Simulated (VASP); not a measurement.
The system is SiF4.

```
Si F
1.0
    -2.70500    2.70500    2.70500
     2.70500   -2.70500    2.70500
     5.41000    5.41000    0.00000
Si F
2 8
Direct
  0.92409 0.00073 0.97638
  0.42409 0.50073 0.47638
  0.19098 0.17182 0.17791
  0.69098 0.67182 0.67791
  0.67498 0.99982 0.00591
  0.17498 0.49982 0.50591
  0.69098 0.67182 0.33391
  0.19098 0.17182 0.83391
  0.01898 0.65582 0.00591
  0.51898 0.15582 0.50591
```

The cell isn't the ideal one: atoms moved 0.5 Å in one direction.

Base run:

- Program: VASP 6.6.1
- Functional: revPBE
- Potentials or basis: VASP PAW PBE potentials, release 64 (Si, F)
- Cutoff: 520 eV
- k mesh: 5 × 5 × 3
- Occupations: fermi-dirac, width 0.05 eV
- Spin: no spin polarisation

Its results: band gap on the k mesh 4.73 eV; pressure 22.3 GPa; largest force 48.038 eV/Å.

**Question.** After a change of settings the same cell gave: band gap on the k mesh 4.62 eV; pressure 20.2 GPa; largest force 47.567 eV/Å. Which change was it?
A. functional from revPBE to TPSS
B. functional from revPBE to PW91
C. functional from revPBE to RPBE
D. functional from revPBE to LDA; potentials or basis from VASP PAW PBE potentials, release 64 (Si, F) to VASP PAW LDA potentials, release 64 (Si, F)

**Answer.** B.

PW91 binds more tightly than revPBE, so the same cell stands under less pressure.

Caveats: the PAW data sets were made with another functional, which shifts forces and pressure a little.

Runs at the PBE level aren't shown here.

Timing: 10 timed runs behind this (inputs of 10 atoms) needed 5.6 to 20 min of wall time each (median 6.6 min), on one MPI rank of Intel Xeon Platinum 8488C (Sapphire Rapids). For example: PW91 band structure, 5.6 min; revPBE band structure, 6.2 min; LDA band structure, 6.4 min; RPBE band structure, 7.9 min; TPSS band structure, 19 min. Launch command: `mpirun -np 1 vasp_std > vasp.out`. This isn't a like-for-like benchmark. The hosts were shared with other jobs.
